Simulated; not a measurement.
## YB2Pd2C: what changed settings do

All trials start from this input:

```yaml
crystal:
  lattice:
    - [-1.89517, 1.89517, 5.379599]
    - [1.89517, -1.89517, 5.379599]
    - [1.89517, 1.89517, -5.379599]
  atoms:
    - { symbol: "Y", position: [0.5, 0.5, 0.0] }
    - { symbol: B, position: [0.137167, 0.137167, 0.0] }
    - { symbol: B, position: [0.862833, 0.862833, 0.0] }
    - { symbol: Pd, position: [0.75, 0.25, 0.5] }
    - { symbol: Pd, position: [0.25, 0.75, 0.5] }
    - { symbol: C, position: [0.0, 0.0, 0.0] }
basis:
  ecutwfc: 420
kpoints:
  mp_grid: { grid: [6, 6, 6] }
hamiltonian:
  xc: pbe
scf:
  occupations: { method: gaussian, width: 0.1 }
output:
  forces: true
  stress: true
  eigenvalues: true
```

Command:

```bash
dft run input.yaml --threads 1 --pin off --max-ram 1331MiB --backend cpu --events-out ev --progress --plain --runs-dir out
```

The run converges in 7 SCF iterations on 30 irreducible k-points: pressure -1.06 GPa, largest force 0.013 eV/Å, no gap.

Settings here are deliberately varied, not converged. Each trial's input is given as a difference from the reference's; energies are extrapolated to zero smearing where there is one, and pressure is positive in compression.

Problem. Trial 1:

```diff
 kpoints:
-  mp_grid: { grid: [6, 6, 6] }
+  mp_grid: { grid: [2, 5, 5] }
```

How does this run end?

Solution. The run converges in 7 SCF iterations on 26 irreducible k-points: energy 9.60 meV per atom below the reference, pressure -1.32 GPa, largest force 0.137 eV/Å, no gap. It warns that the mesh lowers the symmetry.

Problem. Trial 2:

```diff
 hamiltonian:
-  xc: pbe
+  xc: pbesol
 scf:
+  convergence: { dr2_threshold: "1e-3 eV" }
```

How does this run end?

Solution. The run converges in 6 SCF iterations on 30 irreducible k-points: pressure -6.49 GPa, largest force 0.226 eV/Å, no gap. It warns that the SCF threshold is loose for the forces; that the SCF threshold is loose for the stress.

Problem. Trial 3:

```diff
 basis:
-  ecutwfc: 420
+  ecutwfc: 350
+  xc_grid: 2
 kpoints:
-  mp_grid: { grid: [6, 6, 6] }
+  mp_grid: { kspacing: 1.3 }
 hamiltonian:
-  xc: pbe
+  xc: pbesol
+  hubbard:
+    sites: [{ species: Pd, l: d, u_eff: 0.61 }]
+    projectors: ortho-atomic
 scf:
-  occupations: { method: gaussian, width: 0.1 }
+  occupations: { method: tetrahedron }
+  mixing: { algorithm: broyden, ndim: 1, preconditioner: kerker_dos }
+  initial_density: { chi_scale: 0, normalization: atom }
+  max_iter: 60
```

How does this run end?

Solution. The run converges in 16 SCF iterations on 4 irreducible k-points: pressure -8.40 GPa, largest force 0.126 eV/Å, no gap. It warns that the printed bands weren't solved further after the SCF; that the cutoff lies under the recommended one, 420 eV for these potentials; that the count of filled bands differs between k-points; that forces and stress under tetrahedra may miss the energy's slope. Under a U the state reached may not be the lowest.

Problem. Trial 4:

```diff
 basis:
-  ecutwfc: 420
+  ecutwfc: 290
 kpoints:
-  mp_grid: { grid: [6, 6, 6] }
+  mp_grid: { grid: [4, 4, 4], shift: [0.76, 0.79, 0.58] }
 scf:
+  mixing: { beta: 0.88, ndim: 4 }
+  initial_density: { chi_scale: 0, normalization: atom }
+  max_iter: 53
```

How does this run end?

Solution. The run converges in 11 SCF iterations on 64 irreducible k-points: energy 154 meV per atom above the reference, pressure 0.27 GPa, largest force 0.030 eV/Å, no gap. It warns that the cutoff lies under the recommended one, 420 eV for these potentials; that the mesh lowers the symmetry.

Problem. Trial 5:

```diff
 kpoints:
+  band_path: { path: ["Γ", Z9, X], npoints: 5 }
 scf:
+  max_iter: 68
```

What happens?

Solution. The program refuses the input:

```text
Error: YAML parse error: error: line 17 column 22: kpoints.band_path.path[1]: unknown high-symmetry label `Z9` — for an off-label point use a fractional reciprocal coordinate `[kx, ky, kz]`, each a number such as 0.5 or 1/3
```

Problem. Trial 6:

```diff
 kpoints:
-  mp_grid: { grid: [6, 6, 6] }
+  mp_grid: { grid: [2, 2, 2], shift: [0.5, 0.5, 0.5] }
 hamiltonian:
-  xc: pbe
+  xc: rpbe
+  hubbard: { sites: [{ site: 8, l: d, u_eff: 3.0 }] }
 scf:
-  occupations: { method: gaussian, width: 0.1 }
+  occupations: { method: gaussian, width: 0.024 }
+  eigensolver: { mixed_precision: false }
+  max_iter: 67
```

How does this run end?

Solution. The program refuses the input:

```text
Error: invalid value for `hamiltonian.hubbard.sites[].site`: index 8 out of range (n_sites = 6)
```

Next try, with these keys changed back:

```diff
 hamiltonian:
-  hubbard: { sites: [{ site: 8, l: d, u_eff: 3.0 }] }
```

The run converges in 7 SCF iterations on 3 irreducible k-points: pressure 3.61 GPa, largest force 0.249 eV/Å, no gap. Forces of RPBE on these PAW sets can be off by 10 %.

Problem. Trial 7:

```diff
 kpoints:
-  mp_grid: { grid: [6, 6, 6] }
+  mp_grid: { grid: [2, 2, 2] }
+accuracy: medium
+magnetization:
+  spin_polarized: true
+  initial_magnetization: 3.0
+  spin_locking: { lock_magnetization: hard }
```

How does this run end?

Solution. The run converges in 13 SCF iterations on 4 irreducible k-points: energy 338 meV per atom above the reference, pressure 3.14 GPa, largest force 0.271 eV/Å, no gap, cell moment 3.00 μB. It warns that the SCF threshold is loose for the stress.

Problem. Trial 8:

```diff
 kpoints:
-  mp_grid: { grid: [6, 6, 6] }
+  mp_grid: { grid: [4, 4, 4] }
 hamiltonian:
-  xc: pbe
+  xc: pw92
 scf:
-  occupations: { method: gaussian, width: 0.1 }
+  occupations: { method: gaussian, width: "0.01 Ry" }
```

What does the program give?

Solution. The run converges in 6 SCF iterations on 13 irreducible k-points: pressure -10.90 GPa, largest force 0.355 eV/Å, no gap.

Time and hardware: 8 of the runs behind this (inputs of 6 atoms) took 2.7 to 15 s of wall time each (median 6.2 s), on one thread (processor not recorded). Of these: RPBE single point, 2.7 s; PBEsol+U single point, 4.1 s; PBEsol single point, 7.4 s; PBE single point (4 runs), 6.1 to 15 s each. This isn't a like-for-like benchmark. The program was a development build.
